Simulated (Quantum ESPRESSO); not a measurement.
# PbSe (Fm-3m): a volume series of phonon spectra, part 3 of 7

Which modes of PbSe drive its thermal expansion?

Measurements to reproduce:
- heat capacity C_P per formula unit 50 J/mol/K near room temperature (given in “The role of ionized impurity scattering on the thermoelectric performances of rock salt AgPbmSnSe2+m”, 2016, arxiv:1604.03822)

Quantum ESPRESSO 7.5; DFT LDA, scalar-relativistic, plane waves, GBRV ultrasoft pseudopotentials.

So far. Step 2 (Probe on a coarse mesh): The start is under -2.3 GPa at this level and looks like an insulator or semiconductor on this mesh. Step 3 (Finding the static equilibrium): After the last step pw.x solved the final cell once more on a basis chosen for it, which moves the energy without moving the atoms.

### Step 4. Ground state at this cell

A tight ground state at this cell gives the energy of this member; its pressure is the stress at this cutoff, which can carry an offset from the finite basis.

scf.in reads:

```
&control
   calculation = 'scf'
   prefix = 'x'
   outdir = './tmp'
   pseudo_dir = './pseudo'
   tprnfor = .true.
   tstress = .true.
/
&system
   ibrav = 0
   nat = 2
   ntyp = 2
   ecutwfc = 40.0
   ecutrho = 240.0
   occupations = 'smearing'
   smearing = 'gaussian'
   degauss = 0.002
/
&electrons
   conv_thr = 1.0d-12
   mixing_beta = 0.7
   electron_maxstep = 100
/
ATOMIC_SPECIES
 Pb    207.2000  Pb.upf
 Se     78.9710  Se.upf
CELL_PARAMETERS angstrom
     0.000000000    3.016026214    3.016026214
     3.016026214    0.000000000    3.016026214
     3.016026214    3.016026214    0.000000000
ATOMIC_POSITIONS crystal
 Pb     0.000000000   0.000000000   0.000000000
 Se     0.500000000   0.500000000   0.500000000
K_POINTS automatic
 6 6 6 0 0 0
```

On the command line:

```
> OMP_NUM_THREADS=1 mpirun -n 4 pw.x -nk 4 -in scf.in > scf.out
```

The program printed:

```text
[banner, memory and clock lines left out]
Program PWSCF v.7.5

     Message from routine setup:
     using ibrav=0 with symmetry is DISCOURAGED, use correct ibrav instead

     G-vector sticks info

     bravais-lattice index     =            0
     lattice parameter (alat)  =       8.0603  a.u.
     unit-cell volume          =     370.2814 (a.u.)^3
     number of atoms/cell      =            2
     number of atomic types    =            2
     number of electrons       =        20.00
     number of Kohn-Sham states=           14
     kinetic-energy cutoff     =      40.0000  Ry
     charge density cutoff     =     240.0000  Ry
     scf convergence threshold =      1.0E-12
     mixing beta               =       0.7000
     number of iterations used =            8  plain     mixing
     Exchange-correlation= SLA  PZ   NOGX NOGC
                           (   1   1   0   0   0   0   0)

     celldm(1)=   8.060259  celldm(2)=   0.000000  celldm(3)=   0.000000
     celldm(4)=   0.000000  celldm(5)=   0.000000  celldm(6)=   0.000000

     crystal axes: (cart. coord. in units of alat)
               a(1) = (   0.000000   0.707107   0.707107 )
               a(2) = (   0.707107   0.000000   0.707107 )
               a(3) = (   0.707107   0.707107   0.000000 )

     reciprocal axes: (cart. coord. in units 2 pi/alat)
               b(1) = ( -0.707107  0.707107  0.707107 )
               b(2) = (  0.707107 -0.707107  0.707107 )
               b(3) = (  0.707107  0.707107 -0.707107 )

     PseudoPot. # 1 for Pb read from file:
     ./pseudo/Pb.upf
     Pseudo is Ultrasoft + core correction, Zval = 14.0
     Using radial grid of  899 points,  6 beta functions with:
                l(1) =   0
                l(2) =   0
                l(3) =   1
                l(4) =   1
                l(5) =   2
                l(6) =   2
     Q(r) pseudized with  6 coefficients,  rinner =    1.000   1.000   1.000
                                                       1.000   1.000

     PseudoPot. # 2 for Se read from file:
     ./pseudo/Se.upf
     Pseudo is Ultrasoft + core correction, Zval =  6.0
     Using radial grid of  877 points,  6 beta functions with:
                l(1) =   0
                l(2) =   0
                l(3) =   1
                l(4) =   1
                l(5) =   2
                l(6) =   2
     Q(r) pseudized with  8 coefficients,  rinner =    1.300   1.300   1.300
                                                       1.300   1.300

     atomic species   valence    mass     pseudopotential
     Pb               14.00   207.20000     Pb( 1.00)
     Se                6.00    78.97100     Se( 1.00)

     48 Sym. Ops., with inversion, found

   Cartesian axes

     site n.     atom                  positions (alat units)
         1        Pb     tau(   1) = (   0.0000000   0.0000000   0.0000000  )
         2        Se     tau(   2) = (   0.7071068   0.7071068   0.7071068  )

     number of k points=    16  Gaussian smearing, width (Ry)=  0.0020
                       cart. coord. in units 2pi/alat
        k(    1) = (   0.0000000   0.0000000   0.0000000), wk =   0.0092593
        k(    2) = (   0.1178511   0.1178511  -0.1178511), wk =   0.0740741
        k(    3) = (   0.2357023   0.2357023  -0.2357023), wk =   0.0740741
        k(    4) = (  -0.3535534  -0.3535534   0.3535534), wk =   0.0370370
        k(    5) = (   0.2357023   0.0000000  -0.0000000), wk =   0.0555556
        k(    6) = (   0.3535534   0.1178511  -0.1178511), wk =   0.2222222
        k(    7) = (  -0.2357023  -0.4714045   0.4714045), wk =   0.2222222
        k(    8) = (  -0.1178511  -0.3535534   0.3535534), wk =   0.2222222
        k(    9) = (   0.0000000  -0.2357023   0.2357023), wk =   0.1111111
        k(   10) = (   0.4714045   0.0000000  -0.0000000), wk =   0.0555556
        k(   11) = (  -0.1178511  -0.5892557   0.5892557), wk =   0.2222222
        k(   12) = (  -0.0000000  -0.4714045   0.4714045), wk =   0.1111111
        k(   13) = (  -0.7071068   0.0000000   0.0000000), wk =   0.0277778
        k(   14) = (  -0.2357023  -0.4714045   0.7071068), wk =   0.2222222
        k(   15) = (  -0.1178511  -0.3535534   0.5892557), wk =   0.2222222
        k(   16) = (  -0.7071068   0.2357023   0.0000000), wk =   0.1111111

     Dense  grid:    23289 G-vectors     FFT dimensions: (  40,  40,  40)

     Smooth grid:    12627 G-vectors     FFT dimensions: (  36,  36,  36)

     Check: negative core charge=   -0.000003

     Initial potential from superposition of free atoms

     starting charge      19.9981, renormalised to      20.0000

     negative rho (up, down):  1.676E-02 0.000E+00
     Starting wfcs are   13 randomized atomic wfcs +    1 random wfcs

     per-process dynamical memory:    35.1 Mb

     Self-consistent Calculation

     iteration #  1     ecut=    40.00 Ry     beta= 0.70
     Davidson diagonalization with overlap
     ethr =  1.00E-02,  avg # of iterations =  3.6

     Threshold (ethr) on eigenvalues was too large:
     Diagonalizing with lowered threshold

     Davidson diagonalization with overlap
     ethr =  3.14E-04,  avg # of iterations =  1.4

     negative rho (up, down):  1.582E-02 0.000E+00

     total energy              =    -207.26959802 Ry
     estimated scf accuracy    <       0.06186011 Ry

     iteration #  2     ecut=    40.00 Ry     beta= 0.70
     Davidson diagonalization with overlap
     ethr =  3.09E-04,  avg # of iterations =  2.0

     negative rho (up, down):  1.629E-02 0.000E+00

     total energy              =    -207.28524853 Ry
     estimated scf accuracy    <       0.04429386 Ry

     iteration #  3     ecut=    40.00 Ry     beta= 0.70
     Davidson diagonalization with overlap
     ethr =  2.21E-04,  avg # of iterations =  2.0

     negative rho (up, down):  1.624E-02 0.000E+00

     total energy              =    -207.29494065 Ry
     estimated scf accuracy    <       0.00034931 Ry

     iteration #  4     ecut=    40.00 Ry     beta= 0.70
     Davidson diagonalization with overlap
     ethr =  1.75E-06,  avg # of iterations =  4.9

     negative rho (up, down):  1.630E-02 0.000E+00

     total energy              =    -207.29502482 Ry
     estimated scf accuracy    <       0.00000275 Ry

     iteration #  5     ecut=    40.00 Ry     beta= 0.70
     Davidson diagonalization with overlap
     ethr =  1.37E-08,  avg # of iterations = 10.4

     negative rho (up, down):  1.629E-02 0.000E+00

     total energy              =    -207.29505387 Ry
     estimated scf accuracy    <       0.00000124 Ry

     iteration #  6     ecut=    40.00 Ry     beta= 0.70
     Davidson diagonalization with overlap
     ethr =  6.20E-09,  avg # of iterations =  1.1

     negative rho (up, down):  1.645E-02 0.000E+00

     total energy              =    -207.29505272 Ry
     estimated scf accuracy    <       0.00000147 Ry

     iteration #  7     ecut=    40.00 Ry     beta= 0.70
     Davidson diagonalization with overlap
     ethr =  6.20E-09,  avg # of iterations =  5.6

     negative rho (up, down):  1.645E-02 0.000E+00

     total energy              =    -207.29505291 Ry
     estimated scf accuracy    <       0.00000002 Ry

     iteration #  8     ecut=    40.00 Ry     beta= 0.70
     Davidson diagonalization with overlap
     ethr =  1.12E-10,  avg # of iterations =  5.2

     negative rho (up, down):  1.644E-02 0.000E+00

     total energy              =    -207.29505294 Ry
     estimated scf accuracy    <          5.9E-09 Ry

     iteration #  9     ecut=    40.00 Ry     beta= 0.70
     Davidson diagonalization with overlap
     ethr =  2.97E-11,  avg # of iterations =  2.5

     negative rho (up, down):  1.644E-02 0.000E+00

     total energy              =    -207.29505294 Ry
     estimated scf accuracy    <          2.8E-10 Ry

     iteration # 10     ecut=    40.00 Ry     beta= 0.70
     Davidson diagonalization with overlap
     ethr =  1.42E-12,  avg # of iterations =  7.6

     negative rho (up, down):  1.644E-02 0.000E+00

     total energy              =    -207.29505294 Ry
     estimated scf accuracy    <          1.6E-10 Ry

     iteration # 11     ecut=    40.00 Ry     beta= 0.70
     Davidson diagonalization with overlap
     ethr =  8.09E-13,  avg # of iterations =  1.0

     negative rho (up, down):  1.644E-02 0.000E+00

     total energy              =    -207.29505294 Ry
     estimated scf accuracy    <          3.0E-11 Ry

     iteration # 12     ecut=    40.00 Ry     beta= 0.70
     Davidson diagonalization with overlap
     ethr =  1.52E-13,  avg # of iterations =  5.4

     negative rho (up, down):  1.644E-02 0.000E+00

     End of self-consistent calculation

          k = 0.0000 0.0000 0.0000 (  1591 PWs)   bands (ev):

    -8.2741  -8.2741  -8.2708  -8.2708  -8.2708  -5.4861   2.1572   6.4717
     6.4717   6.4717  13.2274  13.2274  13.2274  14.9492

          k = 0.1179 0.1179-0.1179 (  1570 PWs)   bands (ev):

    -8.2813  -8.2813  -8.2698  -8.2612  -8.2612  -5.2614   1.4181   6.5530
     6.5530   6.9790  11.5733  12.1181  12.1181  14.7044

          k = 0.2357 0.2357-0.2357 (  1591 PWs)   bands (ev):

    -8.2965  -8.2965  -8.2687  -8.2411  -8.2411  -4.6962   0.0831   6.7740
     6.7740   7.7771   9.7448  10.6668  10.6668  15.5016

          k =-0.3536-0.3536 0.3536 (  1568 PWs)   bands (ev):

    -8.3041  -8.3041  -8.2685  -8.2309  -8.2309  -4.3063  -0.6220   6.9328
     6.9328   8.5499   8.5879  10.0476  10.0476  15.8514

          k = 0.2357 0.0000-0.0000 (  1559 PWs)   bands (ev):

    -8.2995  -8.2765  -8.2683  -8.2577  -8.2577  -5.1785   1.3970   6.0678
     6.0678   7.6232  10.4015  13.0679  13.0679  13.5357

          k = 0.3536 0.1179-0.1179 (  1592 PWs)   bands (ev):

    -8.3273  -8.2757  -8.2753  -8.2462  -8.2381  -4.7078   0.5441   5.9221
     5.9579   7.0400  10.4269  12.1244  12.3568  13.9320

          k =-0.2357-0.4714 0.4714 (  1577 PWs)   bands (ev):

    -8.3362  -8.2898  -8.2654  -8.2410  -8.2284  -4.2055  -0.3176   5.5107
     6.2268   6.9788  10.2402  11.1862  11.9745  15.4014

          k =-0.1179-0.3536 0.3536 (  1578 PWs)   bands (ev):

    -8.3193  -8.2959  -8.2619  -8.2410  -8.2388  -4.3441  -0.1696   5.1715
     6.8071   7.7795   9.5483  10.4405  12.4422  15.8442

          k = 0.0000-0.2357 0.2357 (  1574 PWs)   bands (ev):

    -8.2924  -8.2908  -8.2680  -8.2561  -8.2468  -4.9102   0.7118   5.5902
     6.9993   7.9119   9.9096  10.7543  12.6266  15.3835

          k = 0.4714 0.0000-0.0000 (  1580 PWs)   bands (ev):

    -8.3862  -8.2879  -8.2566  -8.2303  -8.2303  -4.3797   0.7659   5.1016
     5.3446   5.3446  12.3771  12.4822  13.6584  13.6584

          k =-0.1179-0.5893 0.5893 (  1596 PWs)   bands (ev):

    -8.4073  -8.2830  -8.2625  -8.2266  -8.2215  -3.9830   0.4267   3.8872
     5.3493   5.5780  12.1744  13.1452  13.4356  14.1021

          k =-0.0000-0.4714 0.4714 (  1578 PWs)   bands (ev):

    -8.3734  -8.2794  -8.2627  -8.2409  -8.2286  -3.9567  -0.0356   3.9037
     5.9447   6.4653  11.1715  11.7438  13.6079  15.2784

          k =-0.7071 0.0000 0.0000 (  1588 PWs)   bands (ev):

    -8.4430  -8.2936  -8.2508  -8.2159  -8.2159  -3.8585   0.9459   3.1538
     5.0187   5.0187  11.9885  14.2076  14.2076  14.6662

          k =-0.2357-0.4714 0.7071 (  1587 PWs)   bands (ev):

    -8.3603  -8.2776  -8.2717  -8.2377  -8.2309  -4.2391   0.1801   4.7873
     5.3178   7.0843  10.6443  12.2568  12.7755  14.9203

          k =-0.1179-0.3536 0.5893 (  1584 PWs)   bands (ev):

    -8.3725  -8.2822  -8.2562  -8.2515  -8.2229  -3.9563  -0.0447   4.4398
     4.6738   7.6433  10.0044  12.7978  13.1985  15.8406

          k =-0.7071 0.2357 0.0000 (  1586 PWs)   bands (ev):

    -8.4093  -8.2752  -8.2675  -8.2363  -8.2159  -3.8378   0.3854   3.5324
     4.4390   6.7501  11.4263  12.7719  14.0458  15.1242

     the Fermi energy is     8.5689 ev

!    total energy              =    -207.29505294 Ry
     estimated scf accuracy    <          2.0E-13 Ry
     smearing contrib. (-TS)   =      -0.00002572 Ry
     internal energy E=F+TS    =    -207.29502723 Ry

     The total energy is F=E-TS. E is the sum of the following terms:
     one-electron contribution =     -37.36831694 Ry
     hartree contribution      =      31.88578543 Ry
     xc contribution           =     -92.43701504 Ry
     ewald contribution        =    -109.37548067 Ry

     convergence has been achieved in  12 iterations

     negative rho (up, down):  1.644E-02 0.000E+00

     Forces acting on atoms (cartesian axes, Ry/au):

     atom    1 type  1   force =    -0.00000000    0.00000000    0.00000000
     atom    2 type  2   force =    -0.00000000   -0.00000000   -0.00000000

     Total force =     0.000000     Total SCF correction =     0.000000

     Computing stress (Cartesian axis) and pressure

     negative rho (up, down):  1.644E-02 0.000E+00
          total   stress  (Ry/bohr**3)                   (kbar)     P=        0.10
   0.00000066   0.00000000   0.00000000            0.10        0.00        0.00
   0.00000000   0.00000066   0.00000000            0.00        0.10        0.00
   0.00000000   0.00000000   0.00000066            0.00        0.00        0.10

     XML data file, charge density, pseudopotentials, collected wavefunctions
```

Elapsed: 3.7 s, on 4 MPI ranks of Arm Neoverse V2, shared host.

On a basis chosen for the relaxed cell the pressure is 0.01 GPa, small enough for phonons.

[end of part 3 of 7]

[Logs are printed without paths, hosts, clocks, repeated set-up lines and the standing remarks that a program may print on its own settings, such as how far it seeks lower states.]

[Hosts, paths, dates, database ids (printed as entryN), source tags and the programs' standing remarks are cut or masked in the printed files.]

[A step with changed settings may run another functional than the one named; its input shows which.]

[Of the runs on displaced cells, only some may be shown.]
